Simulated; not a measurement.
A first try at a comparison of functionals at one structure of CaIn, space group Pm-3m, using the program's Python interface.

`cain_xc.py`
```python
'''Functional comparison for CaIn (totals differ with the potentials too).'''

import dft as az
from pymatgen.core import Lattice, Structure
from pymatgen.io.ase import AseAtomsAdaptor
from tabulate import tabulate

pmg_structure = Structure(
    Lattice([(3.8434, 0.0, 0.0), (0.0, 3.8434, 0.0), (0.0, 0.0, 3.8434)]),
    ['Ca', 'In'],
    [
        (0.0, 0.0, 0.0),
        (0.5, 0.5, 0.5),
    ],
)
cell = az.Crystal.from_ase(AseAtomsAdaptor.get_atoms(pmg_structure))

base = (
    cell.calculation()
    .pseudopotentials('paw')
    .basis(10 * az.bohr)
    .kpoints(6)
    .occupations('methfessel_paxton', width=0.1)
    .forces()
    .stress()
)

rows = []
for value in ['rpbe', 'lda', 'blyp', 'pbesol', 'r2scan']:
    summary = base.functional(value).run().report
    rows.append((value, summary['free_energy_ev'] / len(summary['lattice']['sites']), summary['n_iterations'], sum(summary['stress_gpa'][i][i] for i in range(3)) / 3, max(abs(f) for row in summary['forces_ev_ang'] for f in row), summary['n_kpoints']))

print(tabulate(rows, headers=['functional', 'F/atom (eV)', 'iterations', 'P (GPa)', 'max force (eV/A)', 'k-points'], floatfmt='.4f', tablefmt='github'))
```

Running `python cain_xc.py` prints:
```text
Traceback (most recent call last):
  File "cain_xc.py", line 21, in <module>
    .basis(10 * az.bohr)
     ~~~~~^^^^^^^^^^^^^^
  ...
dft.errors.InputError: .basis: cutoff is an energy (a number in eV, or e.g. 30 * az.Ry), got a length: Length(angstrom=5.291772109029999)
```
(Library frames cut from the traceback.)

What is wrong, and how is it mended?

The fault: the cutoff is given as a length, not an energy. The correction:

```diff
--- before
+++ after
@@ -20,3 +20,3 @@
     .pseudopotentials('paw')
-    .basis(10 * az.bohr)
+    .basis(530)
     .kpoints(6)
```

The mended script runs so:

```console
$ python cain_xc.py
| functional   |   F/atom (eV) |   iterations |   P (GPa) |   max force (eV/A) |   k-points |
|--------------|---------------|--------------|-----------|--------------------|------------|
| rpbe         |    -3714.1699 |            6 |    2.1704 |             0.0000 |         20 |
| lda          |    -3615.4210 |            6 |   -3.1121 |             0.0000 |         20 |
| blyp         |    -3718.7130 |            7 |    2.1887 |             0.0000 |         20 |
| pbesol       |    -3660.0723 |            7 |   -1.3605 |             0.0000 |         20 |
| r2scan       |    -3717.3199 |            6 |   -0.1851 |             0.0000 |         20 |
```

Reading the output:
- BLYP can be off by several per cent in the lattices of metals, and by several GPa in the pressure at a fixed cell.
- The mesh is modest for a metal, so energies can be off by several to tens of meV an atom and pressures by half a GPa or more; differences at equal mesh fare better.
- Forces vanish by symmetry here and test nothing.
- Pressure is positive in compression.
- This cell is a computed structure, which may not be the phase found in nature.
- Total energies of different functionals can't be compared; pressures, moments and gaps at this one structure can.
- Run time: 12 s on 1 thread of Intel(R) Xeon(R) Platinum 8375C CPU @ 2.90GHz (Ice Lake) (shared host), peak memory 0.59 GiB.

(Lines on the test bed's own set-up are left out of the output.)
